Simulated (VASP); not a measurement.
Set up this calculation in VASP 6.6.1, as the native input.

```yaml
Task: band structure
Functional: PBE
Potentials_or_basis: VASP PAW PBE potentials, release 64 (Te, As)
Cutoff: 600 eV
k_mesh: 5 × 5 × 3
Occupations: fermi-dirac, width 0.05 eV
Spin: no spin polarisation
Further_INCAR_settings: ALGO = Normal; EDIFF = 1e-07; NBANDS = 39
```

The structure of Te3As2 (Kalgoorlieite) lies in POSCAR:

```
Te3As2
1.0
    7.1786500000     -2.0099500000      0.0000000000
    7.1786500000      2.0099500000      0.0000000000
   -0.8811692412      0.0000000000      9.8597029250
Te As
6 4
Direct
    0.6256000000      0.6256000000      0.9645000000
    0.3744000000      0.3744000000      0.0355000000
    0.2223000000      0.2223000000      0.6610000000
    0.7777000000      0.7777000000      0.3390000000
    0.9711000000      0.9711000000      0.7132000000
    0.0289000000      0.0289000000      0.2868000000
    0.3867000000      0.3867000000      0.5594000000
    0.6133000000      0.6133000000      0.4406000000
    0.7974000000      0.7974000000      0.8592000000
    0.2026000000      0.2026000000      0.1408000000
```

One way to write it, as run:

INCAR

```
SYSTEM = Te3As2
PREC = Accurate
ENCUT = 600
EDIFF = 1E-7
ISMEAR = -1
SIGMA = 0.05
LREAL = .False.
LASPH = .True.
NELM = 60
ALGO = Normal
ISIF = 2
LWAVE = .False.
LCHARG = .False.
GGA = PE
NBANDS = 39
```

KPOINTS

```
Automatic mesh
0
Gamma
  5 5 3
  0 0 0
```

KPOINTS_OPT

```
path GYFLI,I1ZF1,YX1,XGN,MG
15
line-mode
reciprocal
 0.0000000000  0.0000000000  0.0000000000  G
 0.5000000000  0.5000000000 -1.0000000000  Y

 0.5000000000  0.5000000000 -1.0000000000  Y
 0.0635098875  0.0635098875 -1.3850471493  F

 0.0635098875  0.0635098875 -1.3850471493  F
 0.5000000000  0.5000000000 -0.5000000000  L

 0.5000000000  0.5000000000 -0.5000000000  L
 0.7327953914  0.2672046086 -0.5000000000  I

 0.2672046086 -0.2672046086  0.5000000000  I1
 0.0000000000  0.0000000000  0.5000000000  Z

 0.0000000000  0.0000000000  0.5000000000  Z
 0.9364901125  0.9364901125  0.3850471493  F1

 0.5000000000  0.5000000000 -1.0000000000  Y
 0.6937890436  0.3062109564 -1.0000000000  X1

 0.3062109564 -0.3062109564  0.0000000000  X
 0.0000000000  0.0000000000  0.0000000000  G

 0.0000000000  0.0000000000  0.0000000000  G
 0.5000000000  0.0000000000 -0.5000000000  N

 0.5000000000  0.0000000000  0.0000000000  M
 0.0000000000  0.0000000000  0.0000000000  G
```

Potentials or basis: VASP PAW PBE potentials, release 64 (Te, As).

The run is started by

```sh
$ cat potpaw_PBE.64/Te/POTCAR potpaw_PBE.64/As/POTCAR > POTCAR
$ mpirun -np 1 vasp_std > vasp.out
```

Results of the run:

```
Pressure                : 2.1 GPa
Largest force           : 0.263 eV/Å
Band gap on the k mesh  : 0.46 eV, indirect (least direct gap 0.46 eV)
Band gap along the path : 0.41 eV, indirect (least direct gap 0.50 eV)
```

Caveat: spin-orbit coupling is left out, which moves the levels of the heavy elements.

It took 27 min on 1 thread of Intel(R) Xeon(R) 6975P-C (Granite Rapids), with other jobs on the host, peak memory 0.74 GiB.
